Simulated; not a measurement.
Relaxation of ScGa$_{3}$

Computed with an electronic-structure code, DFT r2SCAN, scalar-relativistic, plane waves, PAW. Run with 500 eV cutoff, 10×10×10 k-mesh, Gaussian smearing of 0.10 eV, no spin polarisation.

What was changed: relaxed at -3 GPa.

Command:

```bash
dft run input.yaml --threads 1 --pin off --max-ram 2560MiB --backend cpu --events-out ev --progress --plain --runs-dir out
```

Input:

```yaml
crystal:
  lattice:
    - [4.1137437773, 0.0, 0.0]
    - [0.0, 4.1137437773, 0.0]
    - [0.0, 0.0, 4.1137437773]
  atoms:
    - { symbol: Sc, position: [0.0, 0.0, 0.0] }
    - { symbol: Ga, position: [0.0, 0.5, 0.5] }
    - { symbol: Ga, position: [0.5, 0.0, 0.5] }
    - { symbol: Ga, position: [0.5, 0.5, 0.0] }
basis:
  ecutwfc: 500
kpoints:
  mp_grid: { grid: [10, 10, 10] }
hamiltonian:
  xc: r2scan
scf:
  occupations: { method: gaussian, width: 0.1 }
output:
  forces: true
  stress: true
  eigenvalues: true
relax:
  adjacent_minimum: "off"
  f_tol: 0.008
  max_steps: 50
  cell: { stress_tol: 0.08, p_target: -3.0 }
```

F is the free energy. Steps run on the plane waves of an earlier cell, but the last one, and at times one on the way, on a freshly chosen basis, so a repeated geometry can differ a little in energy. The relaxation lowers the enthalpy F + PV at the target pressure, so F itself can rise.

Steps:

```tsv
step	F − F(1) (eV)	largest force component (eV/Å)	V (Å³/atom)	P (GPa)
1	0.0000	0.000	17.404	-2.25
2	0.0197	0.000	17.676	-3.37
3	0.0123	0.000	17.586	-3.01
4	0.0119	0.000	17.586	-3.00
```

Relaxed structure:

```yaml
crystal:
  lattice:
    - [4.12801, 0.00000, 0.00000]
    - [0.00000, 4.12801, 0.00000]
    - [0.00000, 0.00000, 4.12801]
  atoms:
    - { symbol: Sc, position: [0.00000, 0.00000, 0.00000] }
    - { symbol: Ga, position: [0.00000, 0.50000, 0.50000] }
    - { symbol: Ga, position: [0.50000, 0.00000, 0.50000] }
    - { symbol: Ga, position: [0.50000, 0.50000, 0.00000] }
```

It takes space group Pm-3m (No. 221, cubic). Conventional cell: a = 4.128 Å, b = 4.128 Å, c = 4.128 Å, α = 90.00°, β = 90.00°, γ = 90.00°. Around Sc (site symmetry m-3m) lie 12 Ga at 2.92 Å. Ga (site symmetry 4/mmm) is surrounded by 4 Sc at 2.92 Å and 8 Ga at 2.92 Å.

The run converged. Time: 53 s on 1 thread of Arm Neoverse V2, with other jobs on the host, peak memory 0.57 GiB.